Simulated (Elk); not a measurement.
**Momentum density of ZnS (P6_3mc)**

```
CELL_PARAMETERS angstrom
3.81100 0.00000 0.00000
-1.90550 3.30042 0.00000
0.00000 0.00000 6.23400
ATOMIC_POSITIONS crystal
Zn 0.33333 0.66667 0.00000
Zn 0.66667 0.33333 0.50000
S 0.33333 0.66667 0.38500
S 0.66667 0.33333 0.88500
```

Conventional cell: a = 3.811 Å, b = 3.811 Å, c = 6.234 Å, α = 90.00°, β = 90.00°, γ = 120.00°. Around Zn (atom 1) lie 4 S at 2.31 to 2.40 Å. S (atom 3) has 4 Zn at 2.31 to 2.40 Å as nearest neighbours.

Unless marked otherwise, the numbers come from LDA, all-electron APW+lo in Elk 11.2.3 with local patches, scalar-relativistic. k mesh 8×8×4, Fermi-Dirac smearing of 0.027 eV, RKmax 7.5. Cell and positions are as listed in the database, not relaxed.

The momentum density of the 48 electrons in bands (cores left out) is summed up to 8 bohr⁻¹ and integrated over planes: J(p) = ∬ ρ(p) d²p⊥, in electrons a cell per bohr⁻¹, impulse approximation, no correlation correction.

Problem. What are the directional profiles (Cartesian directions)?

Solution. 

| p (bohr⁻¹) | J[x] | J[y] | J[z] |
| --- | --- | --- | --- |
| 0.00 | 15.430 | 15.403 | 15.320 |
| 0.25 | 14.921 | 14.830 | 14.761 |
| 0.50 | 12.883 | 13.103 | 13.103 |
| 0.75 | 10.420 | 10.163 | 10.259 |
| 1.00 | 7.199 | 7.329 | 7.363 |
| 1.25 | 5.759 | 5.823 | 5.816 |
| 1.50 | 4.998 | 4.984 | 4.960 |
| 1.75 | 4.324 | 4.292 | 4.314 |
| 2.00 | 3.700 | 3.708 | 3.735 |
| 2.25 | 3.209 | 3.201 | 3.207 |
| 2.50 | 2.750 | 2.743 | 2.724 |
| 2.75 | 2.307 | 2.322 | 2.306 |
| 3.00 | 1.939 | 1.944 | 1.950 |
| 3.25 | 1.624 | 1.616 | 1.639 |
| 3.50 | 1.339 | 1.336 | 1.350 |
| 3.75 | 1.092 | 1.100 | 1.097 |
| 4.00 | 0.902 | 0.904 | 0.893 |

Problem. How many electrons have |p| along the first direction under 4 bohr⁻¹, and how large is the anisotropy?

Solution. Twice the area under J[x] is 43.31 (the cutoff trims the planes, and the coarse grid in p adds an error of a per cent or so) of 48; the rest lies at higher momentum, in the tails that orthogonality to the cores and any tightly bound shells give, or beyond the cutoff. Against J[x], the largest difference is J[y] − J[x] near p = 0.75, -0.256, or -1.7 % of J(0).

Limits of these numbers: the listed cell is idealised, measured hot or off later refinements; wurtzite ZnS is metastable at ambient conditions; this read-out of Elk was held against a second program or published values on a few crystals only; momentum cutoff trims the tails of tight shells.

Time and hardware: the Elk run behind this (4 atoms in its input) needed 7.9 min of wall time on 2 threads of Arm Neoverse N1. Command: `OMP_NUM_THREADS=2 elk`. The host was shared with other jobs, which can slow a run.
